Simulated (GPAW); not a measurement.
# GaSb (F-43m) in GPAW: a series of runs

The runs below take GaSb through electron localisation function, single point, with BP86, PBE, TASK.

Program: GPAW 26.7.0. These are calculated values, not measurements. Logs are shortened: lines on timing, memory, paths and dates and some standing lists are left out, and cuts for length are marked. The log counts tension as positive stress, the text compression.

**1. Starting point**

The structure is cubic, space group F-43m (No. 216). Conventional cell: a = 6.118 Å, b = 6.118 Å, c = 6.118 Å, α = 90.00°, β = 90.00°, γ = 90.00°. Sb (site symmetry -43m) is surrounded by 4 Ga at 2.65 Å. Ga (site symmetry -43m) has 4 Sb at 2.65 Å as nearest neighbours.

**2. Electron localisation function, BP86**

File run.py:

```python
import spglib
from ase import Atoms
from ase.dft.bandgap import bandgap
from ase.io import read, write
from ase.units import Bohr, GPa
from gpaw import GPAW, PW, setup_paths
from gpaw.elf import elf_from_dft_calculation

setup_paths.insert(0, '.')

atoms = read('GaSb.cif')
cell, positions, numbers = spglib.find_primitive(
    (atoms.cell[:], atoms.get_scaled_positions(), atoms.numbers), symprec=1e-4)
atoms = Atoms(numbers, cell=cell, scaled_positions=positions, pbc=True)

calc = GPAW(mode=PW(510),
            xc='GGA_X_B88+GGA_C_P86',
            kpts={'size': (4, 4, 4), 'gamma': True},
            occupations={'name': 'fermi-dirac', 'width': 0.01},
            nbands=18,
            convergence={'density': 1e-05, 'energy': 1e-05},
            maxiter=150,
            txt='gpaw.txt')
atoms.calc = calc
energy = atoms.get_potential_energy()
forces = atoms.get_forces()
stress = atoms.get_stress()
calc.write('gs.gpw')
write('result.traj', atoms)
print(f'Energy: {energy:.6f} eV')
print('Forces (eV/A):')
print(forces.round(4))
print('Stress (GPa):', (stress / GPa).round(3))
print('Fermi level:', round(calc.get_fermi_level(), 4), 'eV')
print(f'Gap: {bandgap(calc)[0]:.4f} eV, direct: {bandgap(calc, direct=True)[0]:.4f} eV')

# fields on the real-space grid
write('density.cube', atoms, data=calc.get_pseudo_density() * Bohr**3)
write('potential.cube', atoms, data=calc.get_electrostatic_potential())
write('elf.cube', atoms, data=elf_from_dft_calculation(calc).data)
```

File GaSb.cif:

```cif
data_GaSb
_cell_length_a 6.11800000
_cell_length_b 6.11800000
_cell_length_c 6.11800000
_cell_angle_alpha 90.00000000
_cell_angle_beta 90.00000000
_cell_angle_gamma 90.00000000
_space_group_name_H-M_alt 'F-43m'
_space_group_name_Hall 'F -4 2 3'
_space_group_IT_number 216
loop_
_space_group_symop_operation_xyz
'x,y,z'
'y,-x,-z'
'-x,-y,z'
'-y,x,-z'
'x,-y,-z'
'y,x,z'
'-x,y,-z'
'-y,-x,z'
'z,x,y'
'-z,y,-x'
'z,-x,-y'
'-z,-y,x'
'-z,x,-y'
'z,y,x'
'-z,-x,y'
'z,-y,-x'
'y,z,x'
'-x,-z,y'
'-y,z,-x'
'x,-z,-y'
'-y,-z,x'
'x,z,y'
'y,-z,-x'
'-x,z,-y'
'x,y+1/2,z+1/2'
'y,-x+1/2,-z+1/2'
'-x,-y+1/2,z+1/2'
'-y,x+1/2,-z+1/2'
'x,-y+1/2,-z+1/2'
'y,x+1/2,z+1/2'
'-x,y+1/2,-z+1/2'
'-y,-x+1/2,z+1/2'
'z,x+1/2,y+1/2'
'-z,y+1/2,-x+1/2'
'z,-x+1/2,-y+1/2'
'-z,-y+1/2,x+1/2'
'-z,x+1/2,-y+1/2'
'z,y+1/2,x+1/2'
'-z,-x+1/2,y+1/2'
'z,-y+1/2,-x+1/2'
'y,z+1/2,x+1/2'
'-x,-z+1/2,y+1/2'
'-y,z+1/2,-x+1/2'
'x,-z+1/2,-y+1/2'
'-y,-z+1/2,x+1/2'
'x,z+1/2,y+1/2'
'y,-z+1/2,-x+1/2'
'-x,z+1/2,-y+1/2'
'x+1/2,y,z+1/2'
'y+1/2,-x,-z+1/2'
'-x+1/2,-y,z+1/2'
'-y+1/2,x,-z+1/2'
'x+1/2,-y,-z+1/2'
'y+1/2,x,z+1/2'
'-x+1/2,y,-z+1/2'
'-y+1/2,-x,z+1/2'
'z+1/2,x,y+1/2'
'-z+1/2,y,-x+1/2'
'z+1/2,-x,-y+1/2'
'-z+1/2,-y,x+1/2'
'-z+1/2,x,-y+1/2'
'z+1/2,y,x+1/2'
'-z+1/2,-x,y+1/2'
'z+1/2,-y,-x+1/2'
'y+1/2,z,x+1/2'
'-x+1/2,-z,y+1/2'
'-y+1/2,z,-x+1/2'
'x+1/2,-z,-y+1/2'
'-y+1/2,-z,x+1/2'
'x+1/2,z,y+1/2'
'y+1/2,-z,-x+1/2'
'-x+1/2,z,-y+1/2'
'x+1/2,y+1/2,z'
'y+1/2,-x+1/2,-z'
'-x+1/2,-y+1/2,z'
'-y+1/2,x+1/2,-z'
'x+1/2,-y+1/2,-z'
'y+1/2,x+1/2,z'
'-x+1/2,y+1/2,-z'
'-y+1/2,-x+1/2,z'
'z+1/2,x+1/2,y'
'-z+1/2,y+1/2,-x'
'z+1/2,-x+1/2,-y'
'-z+1/2,-y+1/2,x'
'-z+1/2,x+1/2,-y'
'z+1/2,y+1/2,x'
'-z+1/2,-x+1/2,y'
'z+1/2,-y+1/2,-x'
'y+1/2,z+1/2,x'
'-x+1/2,-z+1/2,y'
'-y+1/2,z+1/2,-x'
'x+1/2,-z+1/2,-y'
'-y+1/2,-z+1/2,x'
'x+1/2,z+1/2,y'
'y+1/2,-z+1/2,-x'
'-x+1/2,z+1/2,-y'
loop_
_atom_site_label
_atom_site_type_symbol
_atom_site_symmetry_multiplicity
_atom_site_Wyckoff_symbol
_atom_site_fract_x
_atom_site_fract_y
_atom_site_fract_z
_atom_site_occupancy
Sb1 Sb 4 c 0.2500000000 0.2500000000 0.2500000000 1
Ga1 Ga 4 a 0.0000000000 0.0000000000 0.0000000000 1
```

Potentials or basis: PAW data sets generated in the run's folder for this functional, pw.

Launch:

```sh
> gpaw-setup -f GGA_X_B88+GGA_C_P86 Ga Sb
> OMP_NUM_THREADS=1 python run.py
```

gpaw.txt:

```text
__  _  _
 | _ |_)|_||  |
 |__||  | ||/\| - 26.7.0

Input parameters:
  mode=PW(ecut=510.0),
  convergence={'density': 1e-05, 'energy': 1e-05},
  kpts=MonkhorstPack(size=(4, 4, 4), gamma=True),
  maxiter=150,
  nbands=18,
  occupations=Occupations(name='fermi-dirac', width=0.01),
  xc=XC(name='GGA_X_B88+GGA_C_P86')

Diagonalizing LCAO Hamiltonian
Converting LCAO to pw mode

            Sb

       Ga

Atoms  # Å, Bohr magnetons
|   | symbol |        x |        y |        z |    initial magnetic moments |
|---|--------|----------|----------|----------|-----------------------------|
| 0 |     Sb | 1.529500 | 1.529500 | 1.529500 | ( 0.0000,  0.0000,  0.0000) |
| 1 |     Ga | 0.000000 | 0.000000 | 0.000000 | ( 0.0000,  0.0000,  0.0000) |

Unit cell  # Å
| periodic |        x |        y |        z |  lengths |    angles |
|----------|----------|----------|----------|----------|-----------|
|      yes | 0.000000 | 3.059000 | 3.059000 | 4.326079 | 60.000000 |
|      yes | 3.059000 | 0.000000 | 3.059000 | 4.326079 | 60.000000 |
|      yes | 3.059000 | 3.059000 | 0.000000 | 4.326079 | 60.000000 |

Number of symmetries: 24
Symmetry operations  # r_c * U_cc + t_c -> r_c
|    | kind |            matrix            |
|----|------|------------------------------|
|  0 |  E   |  1, 0, 0,  0, 1, 0,  0, 0, 1 |
|  1 |  σ   |  1, 0, 0,  0, 0, 1,  0, 1, 0 |
|  2 |  σ   |  1, 0,-1,  0, 1,-1,  0, 0,-1 |
|  3 |  C3  |  1, 0,-1,  0, 0,-1,  0, 1,-1 |
|  4 |  C3  |  1,-1, 0,  0,-1, 1,  0,-1, 0 |
|  5 |  σ   |  1,-1, 0,  0,-1, 0,  0,-1, 1 |
|  6 |  σ   |  0, 1, 0,  1, 0, 0,  0, 0, 1 |
|  7 |  C3  |  0, 1, 0,  0, 0, 1,  1, 0, 0 |
|  8 |  C2  |  0, 1,-1,  1, 0,-1,  0, 0,-1 |
|  9 |  S4  |  0, 1,-1,  0, 0,-1,  1, 0,-1 |
| 10 |  C3  |  0, 0, 1,  1, 0, 0,  0, 1, 0 |
| 11 |  σ   |  0, 0, 1,  0, 1, 0,  1, 0, 0 |
| 12 |  S4  |  0, 0,-1,  1, 0,-1,  0, 1,-1 |
| 13 |  C3  |  0, 0,-1,  0, 1,-1,  1, 0,-1 |
| 14 |  S4  |  0,-1, 1,  1,-1, 0,  0,-1, 0 |
| 15 |  C2  |  0,-1, 1,  0,-1, 0,  1,-1, 0 |
| 16 |  C3  |  0,-1, 0,  1,-1, 0,  0,-1, 1 |
| 17 |  S4  |  0,-1, 0,  0,-1, 1,  1,-1, 0 |
| 18 |  S4  | -1, 1, 0, -1, 0, 1, -1, 0, 0 |
| 19 |  C3  | -1, 1, 0, -1, 0, 0, -1, 0, 1 |
| 20 |  C3  | -1, 0, 1, -1, 1, 0, -1, 0, 0 |
| 21 |  S4  | -1, 0, 1, -1, 0, 0, -1, 1, 0 |
| 22 |  σ   | -1, 0, 0, -1, 1, 0, -1, 0, 1 |
| 23 |  C2  | -1, 0, 0, -1, 0, 1, -1, 1, 0 |

BZ-sampling:
  Number of BZ points: 64
  Number of IBZ points: 8

  Monkhorst-Pack size: [4, 4, 4]
  Monkhorst-Pack shift: [0.125, 0.125, 0.125]

K-points  # in reciprocal-cell coordinates
|   |                                coordinates |     weight |
|---|--------------------------------------------|------------|
| 0 | (  0.00000000,   0.00000000,   0.00000000) | 0.01562500 |
| 1 | (  0.25000000,   0.25000000,   0.00000000) | 0.09375000 |
| 2 | (  0.25000000,   0.25000000,   0.25000000) | 0.12500000 |
| 3 | (  0.50000000,   0.25000000,  -0.25000000) | 0.09375000 |
| 4 | (  0.50000000,   0.25000000,   0.25000000) | 0.18750000 |
| 5 | (  0.50000000,   0.50000000,   0.00000000) | 0.04687500 |
| 6 | (  0.50000000,   0.50000000,   0.25000000) | 0.37500000 |
| 7 | (  0.50000000,   0.50000000,   0.50000000) | 0.06250000 |

Plane wave coefficients: 1524
Cutoff: 510.0 eV

Spin-components: 1 (collinear spins)
Bands:           18
Projectors:      11
Spin-degeneracy: 2
Datatype:        complex128

Parallelization:
  kpt:    1
  domain: 1
  band:   1

Density:
  Valence electrons: 18.0
  Components: 1
  Grid points: [24 24 24]
  Charge: 0.0  # |e|

Potential:
  Grid points: [24 24 24]

species:
  Sb:
    name:    Antimony
    Z:       51.0
    valence: 15
    core:    36
    charge:  0.0  # [|e|]
    compensation charges:
      type: gauss
      rc: 0.36  # [Å]
      lmax: 2
    cutoffs:
      filter: 2.23  # [Å]
      core: 2.23  # [Å]
    projectors
    | kind |    occ | energy [eV] | rcut [Å] |
    |------|--------|-------------|----------|
    |   5s |  2.000 |     -12.969 |    1.154 |
    |   5p |  3.000 |      -4.961 |    1.233 |
    |   4d | 10.000 |     -33.591 |    1.196 |
    |    s |        |      14.242 |    1.154 |
    |    p |        |      22.251 |    1.233 |
    |    d |        |      -6.380 |    1.196 |

    Using partial waves for Sb as LCAO basis

  Ga:
    name:    Gallium
    Z:       31.0
    valence: 3
    core:    28
    charge:  0.0  # [|e|]
    compensation charges:
      type: gauss
      rc: 0.37  # [Å]
      lmax: 2
    cutoffs:
      filter: 2.06  # [Å]
      core: 4.17  # [Å]
    projectors
    | kind |    occ | energy [eV] | rcut [Å] |
    |------|--------|-------------|----------|
    |   4s |  2.000 |      -9.106 |    1.164 |
    |   4p |  1.000 |      -2.718 |    1.164 |
    |    s |        |      18.106 |    1.164 |
    |    p |        |      24.494 |    1.164 |
    |    d |        |       0.000 |    1.164 |

    Using partial waves for Ga as LCAO basis

Reference energy: -229213.129999  # eV

eigensolver:
  PPCG
  Converge bands: occupied
  niter=2

density mixing:
  MSR1-Mixer
  Pratt-step length: 0.05
  Maximum mixing coefficient: 0.75
  Old densities: 10
  SVD Regularization: 0.005
  Good broyden scale: 1.0
  Trust region scale: 1.0
  Backstep threshold: 4.0
  History deletion threshold: 6.0
  Fourier metric: weight=20.0, sigma=0.015

occupation numbers:
  Fermi-Dirac:
    width: 0.0100  # eV

poisson solver:
  ecut: 4080.0  # eV

xc functional:
  name: GGA_X_B88+GGA_C_P86 with 2 nearest neighbor stencil

convergence criteria:
- Maximum integral of absolute [dens]ity change: 1e-05 electrons / valence electron
- Maximum [total energy] change in last 3 cyles: 1e-05 eV / valence electron
- Maximum integral of absolute [eigenst]ate change: 4e-08 eV^2 / valence electron
maximum number of iterations: 150

SCF iterations
|iter     | |      energy | eigst |  dens |
|---------|-|-------------|-------|-------|
|iter:   1| |   -7.234681 | +0.17 |       |
|iter:   2| |   -7.234447 | -2.08 | -1.26 |
|iter:   3| |   -7.193488 | -2.48 | -1.28 |
|iter:   4| |   -7.193549 | -3.16 | -1.84 |
|iter:   5| |   -7.193863 | -4.24 | -2.54 |
|iter:   6| |   -7.193985 | -4.89 | -2.93 |
|iter:   7| |   -7.193986c| -6.38 | -4.22 |
|iter:   8| |   -7.193986c| -7.48c| -4.63 |
|iter:   9| |   -7.193986c| -7.89c| -5.15c|

Converged in 9 steps
Energy contributions relative to reference atoms: (reference = -229213.129999)

Energy contributions:
  Kinetic:          14.178031
  Coulomb:         -12.352826
  Zero:              0.221054
  External:          0.000000
  Xc:               -9.239905
  Entropy:          -0.000682
  Spinorbit:         0.000000
  ----------------------------
  Free energy:      -7.194328
  Extrapolated:     -7.193986

dipole moment: (-20.263461, -20.263461, -20.263461)  # |e|*Ang

Fermi level: 4.825
Eigenvalues  # (at kpt = [0.000, 0.000, 0.000])
| band index |      eig [eV] | occ [0-2] |
|------------|---------------|-----------|
|          0 |       -23.856 |     2.000 |
|        ... |               |           |
|          2 |       -23.856 |     2.000 |
|          3 |       -23.837 |     2.000 |
|          4 |       -23.837 |     2.000 |
|          5 |        -6.647 |     2.000 |
|          6 |         4.805 |     1.758 |
|          7 |         4.816 |     1.414 |
[... 8 lines left out ...]
|         16 |        14.390 |     0.000 |
|         17 |        14.390 |     0.000 |

No gap
No difference between direct/indirect transitions

Forces  # eV/Ang
|        x |        y |        z |
|----------|----------|----------|
|  0.00000 | -0.00000 | -0.00000 |  # Sb   0
| -0.00000 |  0.00000 |  0.00000 |  # Ga   1

Stress tensor  # eV/Ang^3
|         x |         y |         z |
|-----------|-----------|-----------|
| -0.018479 |  0.000000 | -0.000000 |
|  0.000000 | -0.018479 | -0.000000 |
| -0.000000 | -0.000000 | -0.018479 |

# Writing to gs.gpw (mode='')
```

Wall time 10 s (1 thread of AMD EPYC 7B13 (Zen 3), shared host); peak memory 0.15 GiB.

Results:

```yaml
Free_energy: -7.1943 eV
Pressure: 3.0 GPa
Band_gap_on_the_k_mesh: none (metal or under the smearing width)
```

Caveat: the k mesh is coarse (spacing up to 0.44 Å⁻¹), so the values aren't converged; the cutoff is short for stress and forces, so pressures can be off by a GPa or more; this crystal is a semiconductor, whose small gap the functional closes, so the metal is an error of the method. The run has no spin-orbit coupling, so splittings on Sb are missing.

**3. Single point, PBE (strain = -0.02)**

Edit run.py of step 2 so:

```diff
@@ -1,3 +1 @@
-import spglib
-from ase import Atoms
 from ase.dft.bandgap import bandgap
@@ -5,16 +3,11 @@
 from ase.units import Bohr, GPa
-from gpaw import GPAW, PW, setup_paths
+from gpaw import GPAW, PW
 from gpaw.elf import elf_from_dft_calculation
 
-setup_paths.insert(0, '.')
+atoms = read('POSCAR')
 
-atoms = read('GaSb.cif')
-cell, positions, numbers = spglib.find_primitive(
-    (atoms.cell[:], atoms.get_scaled_positions(), atoms.numbers), symprec=1e-4)
-atoms = Atoms(numbers, cell=cell, scaled_positions=positions, pbc=True)
-
-calc = GPAW(mode=PW(510),
-            xc='GGA_X_B88+GGA_C_P86',
-            kpts={'size': (4, 4, 4), 'gamma': True},
-            occupations={'name': 'fermi-dirac', 'width': 0.01},
+calc = GPAW(mode=PW(600),
+            xc='PBE',
+            kpts={'size': (8, 8, 8), 'gamma': True},
+            occupations={'name': 'fermi-dirac', 'width': 0.05},
             nbands=18,
```

File POSCAR:

```
GaSb
1.0
   -0.0305900000      3.0590000000      3.0590000000
    3.0590000000     -0.0305900000      3.0590000000
    3.0284100000      3.0284100000      0.0000000000
Sb Ga
1 1
Direct
    0.7500000000      0.7500000000      0.7500000000
    0.0000000000      0.0000000000      0.0000000000
```

Potentials or basis: GPAW PAW data sets (gpaw-data 1.2.1), pw.

Launch:

```sh
> OMP_NUM_THREADS=1 python run.py
```

It took 54 s on 1 thread of Arm Neoverse V1, shared host; peak memory 0.23 GiB.

Results (log left out):

| Quantity | Value |
| --- | --- |
| Free energy | -7.6423 eV |
| Pressure | 2.4 GPa |
| Largest force | 0.156 eV/Å |
| Band gap on the k mesh | 0.09 eV, direct |

Forces in eV/Å, atoms in the order of the input:
```
Sb   0.000  0.000 -0.156
Ga   0.000  0.000  0.156
```

Stress tensor (GPa, compression positive):
```
2.39 1.18 0.00
1.18 2.39 0.00
0.00 0.00 2.37
```

Levels at points of the mesh, in eV from the valence-band top:
| k point | band 6 | band 7 | band 8 | band 9 | band 10 | band 11 | band 12 | band 13 |
| --- | --- | --- | --- | --- | --- | --- | --- | --- |
| (0.00, 0.00, 0.00) | -11.47 | -0.06 | -0.05 | 0.00 | 0.09 | 2.67 | 2.80 | 2.92 |
| (0.50, 0.00, 0.00) | -9.95 | -6.33 | -1.13 | -1.13 | 0.49 | 3.72 | 3.86 | 6.53 |
| (0.50, 0.00, 0.50) | -9.09 | -6.79 | -2.58 | -2.58 | 0.91 | 1.25 | 8.70 | 8.71 |
| (0.50, 0.50, 0.00) | -9.10 | -6.78 | -2.67 | -2.50 | 0.89 | 1.28 | 8.71 | 8.75 |
| (0.50, 0.50, 0.50) | -9.85 | -6.38 | -1.22 | -1.21 | 0.35 | 3.67 | 3.81 | 6.45 |

Caveat: the density grid can change from cell to cell, which puts small steps into energies and stress; spin-orbit coupling is left out, which moves the levels of the heavy elements. A k mesh can miss the band edges.

**4. Electron localisation function, TASK**

Edit run.py of step 3 so:

```diff
@@ -1 +1,3 @@
+import spglib
+from ase import Atoms
 from ase.dft.bandgap import bandgap
@@ -6,8 +8,11 @@
 
-atoms = read('POSCAR')
+atoms = read('GaSb.cif')
+cell, positions, numbers = spglib.find_primitive(
+    (atoms.cell[:], atoms.get_scaled_positions(), atoms.numbers), symprec=1e-4)
+atoms = Atoms(numbers, cell=cell, scaled_positions=positions, pbc=True)
 
-calc = GPAW(mode=PW(600),
-            xc='PBE',
-            kpts={'size': (8, 8, 8), 'gamma': True},
-            occupations={'name': 'fermi-dirac', 'width': 0.05},
+calc = GPAW(mode=PW(510),
+            xc='MGGA_X_TASK+LDA_C_PW',
+            kpts={'size': (4, 4, 4), 'gamma': True},
+            occupations={'name': 'fermi-dirac', 'width': 0.01},
             nbands=18,
```

GaSb.cif is that of step 2.

Launch:

```sh
> OMP_NUM_THREADS=1 python run.py
```

Wall time 48 s (1 thread of Arm Neoverse N1, shared host); peak memory 0.27 GiB.

Results (log left out):

```
Free energy            : 30.5507 eV
Pressure               : 3.3 GPa
Band gap on the k mesh : 0.88 eV, direct
```

Levels at points of the mesh, in eV from the valence-band top:
```tsv
k point	band 5	band 6	band 7	band 8	band 9	band 10	band 11	band 12	band 13	band 14
(0.00, 0.00, 0.00)	-29.92	-12.71	0.00	0.00	0.00	0.88	3.37	3.37	3.37	8.37
(0.50, 0.50, 0.00)	-29.92	-9.99	-7.42	-2.86	-2.86	1.71	2.23	10.19	10.19	12.45
(0.50, 0.50, 0.50)	-29.92	-10.93	-6.90	-1.30	-1.30	1.16	4.58	4.58	8.65	11.73
```

Caveat: the k mesh is coarse (spacing up to 0.44 Å⁻¹), so the values aren't converged; the cutoff is short for stress and forces, so pressures can be off by a GPa or more; the PAW data sets were made with another functional, which shifts forces and pressure a little; spin-orbit coupling is left out, which moves the levels of the heavy elements. A k mesh can miss the band edges.

**5. Summary**

| task | level | potentials or basis | cell | k mesh | cutoff (eV) | smearing | mesh quality | gap on the mesh (eV) | pressure (GPa) |
| --- | --- | --- | --- | --- | --- | --- | --- | --- | --- |
| electron localisation function | BP86 | PAW data sets generated in the run's folder for this functional, pw | as given | 4 × 4 × 4 | 510 | fermi-dirac 0.01 eV | coarse | none | 3.0 |
| single point | PBE | GPAW PAW data sets (gpaw-data 1.2.1), pw | strain = -0.02 | 8 × 8 × 8 | 600 | fermi-dirac 0.05 eV | not flagged | 0.09 | 2.4 |
| electron localisation function | TASK | GPAW PAW data sets (gpaw-data 1.2.1), pw | as given | 4 × 4 × 4 | 510 | fermi-dirac 0.01 eV | coarse | 0.88 | 3.3 |

Alike in all rows: no spin polarisation.

Caveats: some runs use coarse meshes; the cutoff is short for stress and forces, so pressures can be off by a GPa or more (some runs); spin-orbit coupling is left out, which moves the levels of the heavy elements (some runs); this crystal is a semiconductor, whose small gap the functional closes, so the metal is an error of the method (some runs); the density grid can change from cell to cell, which puts small steps into energies and stress (some runs); the PAW data sets were made with another functional, which shifts forces and pressure a little (some runs).

Total energies depend on the potentials used, so only differences within one code and one set of settings carry meaning.
